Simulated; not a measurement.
## A vibration from a frozen displacement in PtPb

Computed with an electronic-structure code, DFT PBEsol, scalar-relativistic, plane waves, PAW. Cutoff 420 eV, Γ-centred 12×12×8 k-points, Gaussian smearing of 0.15 eV. Spin–orbit coupling is left out, which matters for the heavy elements here. No spin polarisation. Energies are free energies at this smearing, counted from the undisturbed cell; pressure is positive in compression.

Zero of the scan (relaxed at this level; it needn't be the usual structure):

```
CELL_PARAMETERS angstrom
3.74313 0.00000 0.00000
-1.87157 3.24165 0.00000
0.00000 0.00000 7.26614
ATOMIC_POSITIONS crystal
Pt 0.33333 0.66667 0.25000
Pt 0.66667 0.33333 0.75000
Pb 0.00000 0.00000 0.00000
Pb 0.00000 0.00000 0.50000
```

Atom 1 (Pt) is moved by x along the Cartesian unit vector (0.000, 0.000, 1.000); the cell and all other atoms stay fixed. The cell's volume is 88.17 Å³; the moved atoms weigh 195.084 u together and the others 609.484 u. Some rows repeat others by symmetry and weren't run.

```
  x (Å)  ΔE (meV/cell) total force on the moved atoms along the move (eV/Å) pressure (GPa)
-0.3000         220.62                                                1.5990          2.4396
-0.2625         165.35                                                1.3514          1.8580
-0.2250         119.07                                                1.1198          1.3552
-0.1875          81.18                                                0.9036          0.9305
-0.1500          51.12                                                0.7020          0.5837
-0.1125          28.37                                                0.5134          0.3143
-0.0750          12.48                                                0.3356          0.1221
 0.0000           0.00                                                0.0000         -0.0315
 0.0750          12.48                                               -0.3356          0.1221
 0.1125          28.37                                               -0.5134          0.3143
 0.1500          51.12                                               -0.7020          0.5837
 0.1875          81.18                                               -0.9036          0.9305
 0.2250         119.07                                               -1.1198          1.3552
 0.2625         165.35                                               -1.3514          1.8580
 0.3000         220.62                                               -1.5990          2.4396
```

What frequency belongs to this motion?

The force constant is k = −dF/dx = 4.475 eV/Å², from the parabola through x = -0.0750, 0 and 0.0750. In every cell the moved atoms swing against the rest, so the mass is μ = m₁m₂/(m₁ + m₂) = 147.782 u, and ν̃ = 521.5 cm⁻¹ × √(|k|/μ) = 91 cm⁻¹. The pattern needn't be a normal mode: ν̃² is then a weighted mean of the squared nonzero frequencies at the zone centre of this cell, so it lies between the lowest and the highest of them.

How far does the harmonic law reach?

At x = -0.300 Å, kx²/2 = 201.36 meV against the computed 220.62 meV (+9.6 %): the well stiffens in this direction at large amplitude.

The pressure changes with x². What does that say about the frequency under compression?

With E = k(V)x²/2, k ∝ V^(−2γ) and x scaling with the cell as V^(1/3), P − P0 = −∂E/∂V = (2γ − 2/3) ΔE/V. At x = 0.1125 Å, V(P − P0) = 88.17 × 0.34577 / 160.2 eV = 190.28 meV and ΔE = 28.37 meV, so γ = 1/3 + V(P − P0)/(2ΔE) = 3.69. This is the Grüneisen parameter of the motion under uniform scaling of the cell: shrinking the cell evenly by 1 % in volume raises the frequency by about 3.69 %.

In a metal these slopes depend on the k mesh and the smearing.

Cost: 8 runs of about 4.1 core-minutes in all, on Arm Neoverse V2 (shared hosts).